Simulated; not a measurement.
Geometry optimisation: input, command and trajectory.

```yaml
crystal:
  lattice:
    - [3.6816846315, 0.0, 0.0]
    - [0.0, 3.6816846315, 0.0]
    - [0.0, 0.0, 6.3774033211]
  atoms:
    - { symbol: Al, position: [0.0, 0.0, 0.0] }
    - { symbol: Tl, position: [0.5, 0.5, 0.5] }
    - { symbol: F, position: [0.5, 0.0, 0.0] }
    - { symbol: F, position: [0.0, 0.5, 0.0] }
    - { symbol: F, position: [0.0, 0.0, 0.2805346589] }
    - { symbol: F, position: [0.0, 0.0, 0.7194653411] }
basis:
  ecutwfc: 500
kpoints:
  mp_grid: { grid: [6, 6, 4] }
hamiltonian:
  xc: r2scan
scf:
  occupations: { method: gaussian, width: 0.02 }
output:
  forces: true
  stress: true
  eigenvalues: true
relax:
  adjacent_minimum: "off"
  f_tol: 0.01
  max_steps: 30
  cell: { stress_tol: 0.1, fix: [volume] }
```

```bash
dft run input.yaml --threads 1 --pin off --max-ram 2560MiB --backend cpu --events-out ev --progress --plain --runs-dir out
```

Theory: DFT r2SCAN, scalar-relativistic, plane waves, PAW.

The volume is held at 1.03 times that of the relaxed cell.

Of 4 frames 3 are shown, positions in Å and forces in eV/Å; the SCF threshold varies from step to step. Steps run on the plane waves of an earlier cell, with a Pulay correction in the pressure. The basis is chosen afresh for the last frame, the zero of the energies, and at times for earlier ones too; energy and pressure step there, also at an unchanged geometry.

```xyz
6
Lattice="3.6817 0.0000 0.0000 0.0000 3.6817 0.0000 0.0000 0.0000 6.3774" Properties=species:S:1:pos:R:3:forces:R:3 pbc="T T T" step=1 free_energy_over_end_meV_per_atom=1.05 pressure_GPa=-2.58
Al    0.0000    0.0000    0.0000    0.0000    0.0000    0.0000
Tl    1.8408    1.8408    3.1887    0.0000    0.0000    0.0000
F     1.8408    0.0000    0.0000    0.0000    0.0000    0.0000
F     0.0000    1.8408    0.0000    0.0000    0.0000    0.0000
F     0.0000    0.0000    1.7891    0.0000    0.0000   -0.2896
F     0.0000    0.0000    4.5883    0.0000    0.0000    0.2896
6
Lattice="3.6733 0.0000 0.0000 0.0000 3.6733 0.0000 0.0000 0.0000 6.4065" Properties=species:S:1:pos:R:3:forces:R:3 pbc="T T T" step=2 free_energy_over_end_meV_per_atom=0.19 pressure_GPa=-2.14
Al    0.0000    0.0000    0.0000    0.0000    0.0000    0.0000
Tl    1.8367    1.8367    3.2033    0.0000    0.0000    0.0000
F     1.8367    0.0000    0.0000    0.0000    0.0000    0.0000
F     0.0000    1.8367    0.0000    0.0000    0.0000    0.0000
F     0.0000    0.0000    1.7832    0.0000    0.0000   -0.1336
F     0.0000    0.0000    4.6233    0.0000    0.0000    0.1336
6
Lattice="3.6677 0.0000 0.0000 0.0000 3.6677 0.0000 0.0000 0.0000 6.4261" Properties=species:S:1:pos:R:3:forces:R:3 pbc="T T T" step=4 free_energy_over_end_meV_per_atom=0.00 pressure_GPa=-1.78
Al    0.0000    0.0000    0.0000    0.0000    0.0000    0.0000
Tl    1.8338    1.8338    3.2131    0.0000    0.0000    0.0000
F     1.8338    0.0000    0.0000    0.0000    0.0000    0.0000
F     0.0000    1.8338    0.0000    0.0000    0.0000    0.0000
F     0.0000    0.0000    1.7779    0.0000    0.0000   -0.0047
F     0.0000    0.0000    4.6482    0.0000    0.0000    0.0047
```

Spin–orbit coupling is left out, which can shift energies with elements as heavy as these.

Cost: the r2SCAN fixed-volume relaxation behind this (6 atoms in its input) took 25 s on one thread (processor not recorded). The program was a development build.
